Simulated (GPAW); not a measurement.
# Ti3Al (P-6m2) in GPAW: equation of state with LDA

Aim: the equation of state of Ti3Al with LDA.

All numbers are computed with GPAW 26.7.0; they aren't measurements. Logs are shortened: lines on timing, memory, paths and dates and some standing lists are left out, and cuts for length are marked. The log counts tension as positive stress, the text compression.

## (1) Starting point

It takes space group P-6m2 (No. 187, hexagonal). The conventional cell has a = 2.928 Å, b = 2.928 Å, c = 9.226 Å, α = 90.00°, β = 90.00°, γ = 120.00°. Ti (site symmetry 3m) is surrounded by 9 Ti at 2.86 to 2.93 Å and 3 Al at 2.86 Å. Around Ti (site symmetry -6m2) lie 12 Ti at 2.86 to 2.93 Å. Around Al (site symmetry -6m2) lie 6 Ti at 2.86 Å and 6 Al at 2.93 Å.

The cell comes from a database or a generator and needn't be the stable form of this composition.

## (2) Equation of state, LDA

run.py reads:

```python
from ase import Atoms
from ase.eos import EquationOfState
from ase.io import Trajectory
from ase.units import GPa
from gpaw import GPAW, PW

atoms = Atoms(['Ti', 'Ti', 'Ti', 'Al'],
              cell=[[2.9275422229, 0.0, 0.0],
                    [-1.4637711114, 2.5353259357, 0.0],
                    [0.0, 0.0, 9.226362]],
              scaled_positions=[[0.3333333333, 0.6666666667, 0.249406],
                                [0.3333333333, 0.6666666667, 0.750594],
                                [0.6666666667, 0.3333333333, 0.0],
                                [0.6666666667, 0.3333333333, 0.5]],
              pbc=True)

traj = Trajectory('eos.traj', 'w')
volumes, energies = [], []
for x in [0.94, 0.96, 0.98, 1.0, 1.02, 1.04, 1.06]:
    a = atoms.copy()
    a.set_cell(atoms.cell * x**(1 / 3), scale_atoms=True)
    calc = GPAW(mode=PW(600),
                xc='LDA',
                kpts={'size': (8, 8, 3), 'gamma': True},
                occupations={'name': 'fermi-dirac', 'width': 0.05},
                nbands=37,
                convergence={'density': 1e-05, 'energy': 1e-05},
                maxiter=150,
                txt=f'eos-{x:.2f}.txt')
    a.calc = calc
    energies.append(a.get_potential_energy(force_consistent=True))
    volumes.append(a.get_volume())
    p = -a.get_stress()[:3].mean() / GPa
    calc.write(f'eos-{x:.2f}.gpw')
    traj.write(a)
    print(f'{x:.2f} {volumes[-1]:10.4f} A^3 {energies[-1]:14.6f} eV {p:9.3f} GPa', flush=True)

v0, e0, B = EquationOfState(volumes, energies, eos='birchmurnaghan').fit()
print(f'V0 = {v0:.4f} A^3, E0 = {e0:.6f} eV, B0 = {B / GPa:.2f} GPa')
```

Potentials or basis: the program's PAW data sets (release 1.2.1) made for this functional, pw.

Started as:

```console
$ OMP_NUM_THREADS=1 python run.py
```

The log of the run:

```text
__  _  _
 | _ |_)|_||  |
 |__||  | ||/\| - 26.7.0

Input parameters:
  mode=PW(ecut=600.0),
  convergence={'density': 1e-05, 'energy': 1e-05},
  kpts=MonkhorstPack(size=(8, 8, 3), gamma=True),
  maxiter=150,
  nbands=37,
  occupations=Occupations(name='fermi-dirac', width=0.05),
  xc=XC(name='LDA')

Diagonalizing LCAO Hamiltonian
Converting LCAO to pw mode

        Ti

          Al

        Ti

          Ti

Atoms  # Å, Bohr magnetons
|   | symbol |         x |        y |        z |    initial magnetic moments |
|---|--------|-----------|----------|----------|-----------------------------|
| 0 |     Ti | -0.000000 | 1.655713 | 2.254135 | ( 0.0000,  0.0000,  0.0000) |
| 1 |     Ti | -0.000000 | 1.655713 | 6.783881 | ( 0.0000,  0.0000,  0.0000) |
| 2 |     Ti |  1.433890 | 0.827857 | 0.000000 | ( 0.0000,  0.0000,  0.0000) |
| 3 |     Al |  1.433890 | 0.827857 | 4.519008 | ( 0.0000,  0.0000,  0.0000) |

Unit cell  # Å
| periodic |         x |        y |        z |  lengths |     angles |
|----------|-----------|----------|----------|----------|------------|
|      yes |  2.867780 | 0.000000 | 0.000000 | 2.867780 |  90.000000 |
|      yes | -1.433890 | 2.483570 | 0.000000 | 2.867780 |  90.000000 |
|      yes |  0.000000 | 0.000000 | 9.038016 | 9.038016 | 120.000000 |

Number of symmetries: 12
Symmetry operations  # r_c * U_cc + t_c -> r_c
|    | kind |            matrix            |
|----|------|------------------------------|
|  0 |  σ   |  1, 1, 0,  0,-1, 0,  0, 0, 1 |
|  1 |  C2  |  1, 1, 0,  0,-1, 0,  0, 0,-1 |
|  2 |  E   |  1, 0, 0,  0, 1, 0,  0, 0, 1 |
|  3 |  σ   |  1, 0, 0,  0, 1, 0,  0, 0,-1 |
|  4 |  C3  |  0, 1, 0, -1,-1, 0,  0, 0, 1 |
|  5 |  S3  |  0, 1, 0, -1,-1, 0,  0, 0,-1 |
|  6 |  σ   |  0,-1, 0, -1, 0, 0,  0, 0, 1 |
|  7 |  C2  |  0,-1, 0, -1, 0, 0,  0, 0,-1 |
|  8 |  σ   | -1, 0, 0,  1, 1, 0,  0, 0, 1 |
|  9 |  C2  | -1, 0, 0,  1, 1, 0,  0, 0,-1 |
| 10 |  C3  | -1,-1, 0,  1, 0, 0,  0, 0, 1 |
| 11 |  S3  | -1,-1, 0,  1, 0, 0,  0, 0,-1 |

BZ-sampling:
  Number of BZ points: 192
  Number of IBZ points: 20

  Monkhorst-Pack size: [8, 8, 3]
  Monkhorst-Pack shift: [0.0625, 0.0625, 0.0]

K-points  # in reciprocal-cell coordinates
|     |                                coordinates |     weight |
|-----|--------------------------------------------|------------|
|   0 | (  0.00000000,   0.00000000,   0.00000000) | 0.00520833 |
|   1 | (  0.00000000,   0.00000000,   0.33333333) | 0.01041667 |
|   2 | (  0.12500000,   0.00000000,   0.00000000) | 0.03125000 |
|   3 | (  0.12500000,   0.00000000,   0.33333333) | 0.06250000 |
|   4 | (  0.25000000,  -0.12500000,   0.00000000) | 0.03125000 |
|   5 | (  0.25000000,  -0.12500000,   0.33333333) | 0.06250000 |
|   6 | (  0.25000000,   0.00000000,   0.00000000) | 0.03125000 |
|   7 | (  0.25000000,   0.00000000,   0.33333333) | 0.06250000 |
|   8 | (  0.37500000,  -0.12500000,   0.00000000) | 0.06250000 |
|   9 | (  0.37500000,  -0.12500000,   0.33333333) | 0.12500000 |
| ... |                                            |            |
|  19 | (  0.50000000,   0.50000000,   0.33333333) | 0.03125000 |

Plane wave coefficients: 2164
Cutoff: 600.0 eV

Spin-components: 1 (collinear spins)
Bands:           37
Projectors:      23
Spin-degeneracy: 2
Datatype:        complex128

Parallelization:
  kpt:    1
  domain: 1
  band:   1

Density:
  Valence electrons: 39.0
  Components: 1
  Grid points: [18 18 54]
  Charge: 0.0  # |e|

Potential:
  Grid points: [18 18 54]

species:
  Ti:
    name:    Titanium
    Z:       22.0
    valence: 12
    core:    10
    charge:  0.0  # [|e|]
    compensation charges:
      type: gauss
      rc: 0.38  # [Å]
      lmax: 2
    cutoffs:
      filter: 2.23  # [Å]
      core: 1.02  # [Å]
    projectors
    | kind |    occ | energy [eV] | rcut [Å] |
    |------|--------|-------------|----------|
    |   3s |  2.000 |     -62.257 |    1.270 |
    |   4s |  2.000 |      -4.593 |    1.270 |
    |   3p |  6.000 |     -38.791 |    1.058 |
    |   4p |  0.000 |      -1.536 |    1.058 |
    |   3d |  2.000 |      -4.463 |    1.058 |
    |    d |        |      22.748 |    1.058 |

    Using partial waves for Ti as LCAO basis

  Al:
    name:    Aluminium
    Z:       13.0
    valence: 3
    core:    10
    charge:  0.0  # [|e|]
    compensation charges:
      type: gauss
      rc: 0.34  # [Å]
      lmax: 2
    cutoffs:
      filter: 1.91  # [Å]
      core: 2.36  # [Å]
    projectors
    | kind |    occ | energy [eV] | rcut [Å] |
    |------|--------|-------------|----------|
    |   3s |  2.000 |      -7.830 |    1.085 |
    |   3p |  1.000 |      -2.783 |    1.085 |
    |    s |        |      19.382 |    1.085 |
    |    p |        |      24.428 |    1.085 |
    |    d |        |       0.000 |    1.085 |

    Using partial waves for Al as LCAO basis

Reference energy: -76100.268485  # eV

eigensolver:
  PPCG
  Converge bands: occupied
  niter=2

density mixing:
  MSR1-Mixer
  Pratt-step length: 0.05
  Maximum mixing coefficient: 0.75
  Old densities: 10
  SVD Regularization: 0.005
  Good broyden scale: 1.0
  Trust region scale: 1.0
  Backstep threshold: 4.0
  History deletion threshold: 6.0
  Fourier metric: weight=20.0, sigma=0.015

occupation numbers:
  Fermi-Dirac:
    width: 0.0500  # eV

poisson solver:
  ecut: 4800.0  # eV

xc functional:
  name: None

convergence criteria:
- Maximum integral of absolute [dens]ity change: 1e-05 electrons / valence electron
- Maximum [total energy] change in last 3 cyles: 1e-05 eV / valence electron
- Maximum integral of absolute [eigenst]ate change: 4e-08 eV^2 / valence electron
maximum number of iterations: 150

SCF iterations
|iter     | |      energy | eigst |  dens |
|---------|-|-------------|-------|-------|
|iter:   1| |  -27.749971 | -0.02 |       |
|iter:   2| |  -27.627231 | -2.29 | -1.24 |
|iter:   3| |  -30.020628 | -0.59 | -1.26 |
|iter:   4| |  -30.755296 | -1.04 | -0.91 |
|iter:   5| |  -27.191069 | -1.40 | -0.91 |
|iter:   6| |  -27.067036 | -2.36 | -1.59 |
|iter:   7| |  -27.098898 | -2.47 | -1.98 |
|iter:   8| |  -27.064307 | -3.04 | -1.89 |
|iter:   9| |  -27.064308 | -4.29 | -2.56 |
|iter:  10| |  -27.063142 | -4.36 | -2.66 |
|iter:  11| |  -27.063135 | -5.50 | -3.58 |
|iter:  12| |  -27.063131c| -6.67 | -4.07 |
|iter:  13| |  -27.063131c| -7.82c| -4.34 |
|iter:  14| |  -27.063131c| -8.74c| -5.46c|

Converged in 14 steps
Energy contributions relative to reference atoms: (reference = -76100.268485)

Energy contributions:
  Kinetic:          27.804046
  Coulomb:         -23.435364
  Zero:             -0.017881
  External:          0.000000
  Xc:              -31.396044
  Entropy:          -0.035775
  Spinorbit:         0.000000
  ----------------------------
  Free energy:     -27.081019
  Extrapolated:    -27.063131

dipole moment: (-0.541600, 0.312693, -28.881870)  # |e|*Ang

Fermi level: 8.283
Eigenvalues  # (at kpt = [0.000, 0.000, 0.000])
| band index |      eig [eV] | occ [0-2] |
|------------|---------------|-----------|
|          0 |       -47.685 |     2.000 |
|        ... |               |           |
|          9 |       -23.841 |     2.000 |
|         10 |       -23.792 |     2.000 |
|         11 |       -23.792 |     2.000 |
|         12 |        -0.360 |     2.000 |
|         13 |         3.256 |     2.000 |
|         14 |         3.468 |     2.000 |
[... 8 lines left out ...]
|         23 |         9.591 |     0.000 |
|         24 |         9.591 |     0.000 |
|        ... |               |           |
|         36 |        23.514 |     0.000 |

No gap
No difference between direct/indirect transitions

Stress tensor  # eV/Ang^3
|         x |         y |        z |
|-----------|-----------|----------|
|  0.004952 | -0.000000 | 0.000000 |
| -0.000000 |  0.004952 | 0.000000 |
|  0.000000 |  0.000000 | 0.003835 |

# Writing to eos-0.94.gpw (mode='')
```

Wall time 5.1 min (1 thread of Arm Neoverse V2, shared host); peak memory 0.37 GiB.

What came out:

| Property | Result |
| --- | --- |
| Equilibrium volume | 16.09 Å³/atom (rough: see the caveat) |
| Bulk modulus at fixed shape and positions | 122 GPa (rough) |

Energy against volume, from the lowest point:
```
volume (Å³/atom)  energy (meV/atom)
          16.093               0.00
          16.435               2.71
          16.778              10.45
          17.120              22.76
          17.463              39.24
          17.805              59.41
          18.147              83.01
```

Caveat: the minimum lies near or beyond the end of the volumes run; the cell was scaled at fixed shape and fractional positions, which overstates the stiffness of a crystal with free parameters, most of all of layers and chains.
